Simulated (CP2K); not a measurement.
A run of CP2K 2026.2:

Contents of te2w_scf.inp:

```
&GLOBAL
  PROJECT te2w_scf
  RUN_TYPE ENERGY_FORCE
  PRINT_LEVEL LOW
&END GLOBAL
&FORCE_EVAL
  METHOD QS
  STRESS_TENSOR ANALYTICAL
  &DFT
    BASIS_SET_FILE_NAME BASIS_MOLOPT_UZH
    POTENTIAL_FILE_NAME GTH_POTENTIALS
    &MGRID
      CUTOFF 450
      REL_CUTOFF 60
      NGRIDS 5
    &END MGRID
    &QS
      METHOD GPW
      EPS_DEFAULT 1.0E-10
    &END QS
    &KPOINTS
      SCHEME MONKHORST-PACK 9 9 2
      GAMMA_CENTERED T
      SYMMETRY T
      SYMMETRY_BACKEND SPGLIB
    &END KPOINTS
    &SCF
      SCF_GUESS ATOMIC
      EPS_SCF 1.0E-6
      MAX_SCF 100
      ADDED_MOS 24
      CHOLESKY OFF
      EPS_EIGVAL 1.0E-7
      &DIAGONALIZATION ON
        ALGORITHM STANDARD
      &END DIAGONALIZATION
      &MIXING ON
        METHOD BROYDEN_MIXING
        ALPHA 0.4
        BETA 1.5
        NBUFFER 8
      &END MIXING
      &SMEAR ON
        METHOD GAUSSIAN
        SIGMA [eV] 0.05
      &END SMEAR
    &END SCF
    &XC
      &XC_FUNCTIONAL
        &LDA_X
        &END LDA_X
        &LDA_C_PW
        &END LDA_C_PW
      &END XC_FUNCTIONAL
    &END XC
    &PRINT
      &KPOINTS ON
      &END KPOINTS
      &MULLIKEN ON
      &END MULLIKEN
      &MO ON
        ENERGIES T
        OCCUPATION_NUMBERS T
        &EACH
          QS_SCF 0
        &END EACH
        ADD_LAST NUMERIC
      &END MO
      &LOWDIN ON
      &END LOWDIN
      &HIRSHFELD ON
        SHAPE_FUNCTION DENSITY
      &END HIRSHFELD
    &END PRINT
  &END DFT
  &SUBSYS
    &CELL
      ABC 3.5615466478 3.5615466478 14.8472257000
      ALPHA_BETA_GAMMA 90.0000000000 90.0000000000 119.9999999997
      PERIODIC XYZ
    &END CELL
    &COORD
      SCALED
      W   0.6666666667 0.3333333333 0.7500000000
      W   0.3333333333 0.6666666667 0.2500000000
      Te  0.3333333333 0.6666666667 0.6291849000
      Te  0.6666666667 0.3333333333 0.3708151000
      Te  0.6666666667 0.3333333333 0.1291849000
      Te  0.3333333333 0.6666666667 0.8708151000
    &END COORD
    &KIND W
      BASIS_SET TZVP-MOLOPT-PBE-GTH-q14
      POTENTIAL GTH-PADE-q14
    &END KIND
    &KIND Te
      BASIS_SET TZVP-MOLOPT-PBE-GTH-q6
      POTENTIAL GTH-PADE-q6
    &END KIND
    &PRINT
      &ATOMIC_COORDINATES ON
      &END ATOMIC_COORDINATES
      &CELL ON
      &END CELL
      &SYMMETRY ON
      &END SYMMETRY
    &END PRINT
  &END SUBSYS
  &PRINT
    &FORCES ON
    &END FORCES
    &STRESS_TENSOR ON
    &END STRESS_TENSOR
  &END PRINT
&END FORCE_EVAL
```

Potentials or basis: GTH_POTENTIALS W GTH-PADE-q14, Te GTH-PADE-q6; TZVP-MOLOPT-PBE-GTH basis.

Run with:

```console
$ OMP_NUM_THREADS=1 cp2k.psmp -i te2w_scf.inp -o te2w_scf.out
```

Hardware: 1 thread of Arm Neoverse N1 (shared host).

Q: How long does it take, and how much memory?

A: Run time: 95 s on 1 thread of Arm Neoverse N1, with other jobs on the host, peak memory 0.54 GiB. Counts: scf iterations 19, k points 24, basis 138, bands 50, force evaluations 1.
